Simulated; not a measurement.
**SCF settings study, NiO**

The cell (2 atoms) is NiO as a measured crystal structure (space group Fm-3m). Source: COD entry 4320499; the sample's temperature and pressure aren't taken into account, and it need not be the stable phase.

```yaml
crystal:
  lattice:
    - [0.00000, 2.09791, 2.09791]
    - [2.09791, 0.00000, 2.09791]
    - [2.09791, 2.09791, 0.00000]
  atoms:
    - { symbol: Ni, position: [0.00000, 0.00000, 0.00000] }
    - { symbol: O, position: [0.50000, 0.50000, 0.50000] }
```

Atoms are numbered from 1 in the order listed.

All numbers below come from DFT, r2SCAN+U, PAW, plane waves, scalar-relativistic in a development build ahead of 0.2.0.

| Setting | Value |
| --- | --- |
| Hubbard term (Dudarev form) | U − J = 3.1 eV on Ni d, on Löwdin-orthonormalised all-electron atomic orbitals |
| Plane-wave cutoff | 500 eV |
| k-point mesh | 9×9×9 (Γ-centred) |
| Occupations | Fermi–Dirac smearing, 0.1 eV |
| Spin | collinear, starting moments Ni1 2.00 μB |

Site moments are integrals over atomic spheres and don't add up to the total.

The starting density is a sum of atomic densities. β is the mixing step of the charge; the magnetisation has a step of its own, which the program sets unless it is named.

A static U favours moments and orbital order; the result depends on U and need not be the measured state. With one magnetic atom in the cell its copies can only be parallel; orders in a larger cell may lie lower. Only one magnetic start was run, with no search, so the state need not be the lowest.

Command:
```sh
dft run input.yaml --threads 2 --pin off --max-ram 5120MiB --backend cpu --events-out ev --progress --plain --runs-dir out
```

Machine: 2 threads of Arm Neoverse V1, on a shared host.

One run per row. The search for lower states is off throughout, and rows that name a mixer don't switch to direct minimisation unless they say so. “A, then B” is a new run with the settings A changed by B. Counts include iterations that the program adds to test a close or to solve more bands, and some failed runs stop two short of their limit.

```tsv
settings	iteration limit	outcome	wall time (s)	result against the default run
default SCF settings	default	converged in 14 iterations	5.2	reference
Methfessel–Paxton smearing, width 0.3 eV	50	converged in 14 iterations	3.9	free energy unchanged, zero-width estimate unchanged
direct minimisation	150	converged in 13 iterations	8.6	the same free energy
linear mixing, β 0.2, no preconditioner	50	converged in 47 iterations	8.7	the same free energy
1 band beyond the filled ones	50	converged in 14 iterations	4.3	the same free energy
MSR1 mixing, preconditioner none	50	converged in 11 iterations	3.8	the same free energy
linear mixing, β 0.5, no preconditioner	50	not converged after 50 iterations	17	cycles
linear mixing, β 0.5, no preconditioner, then β lowered to 0.125	50	not converged after 50 iterations	8	slow
linear mixing, β 0.5, no preconditioner, then Kerker preconditioner added	50	not converged after 50 iterations	11	slow
linear mixing, β 0.5, no preconditioner, then mixing history raised to 8	50	converged in 14 iterations	4.4	the same free energy
Anderson, β 0.5, history 12, no preconditioner	50	converged in 14 iterations	4.5	the same free energy
Broyden, β 0.3, preconditioner local Kerker	50	converged in 15 iterations	4.3	the same free energy
Anderson, β 0.8, backtracking line search	50	converged in 14 iterations	5.1	the same free energy
linear mixing, β 0.4, Kerker	50	converged in 27 iterations	5.8	the same free energy
```

With the default settings (Broyden mixing, preconditioner none) the run converges, spin-polarised, site moments Ni1 1.73, O2 0.22 μB, total 2.00 μB per cell, a gap of 2.44 eV on the k-mesh. At the default threshold and band count the same state takes 11 iterations at best (“MSR1 mixing, preconditioner none”) and 47 at worst (“linear mixing, β 0.2, no preconditioner”). 3 of 14 runs gave no result.
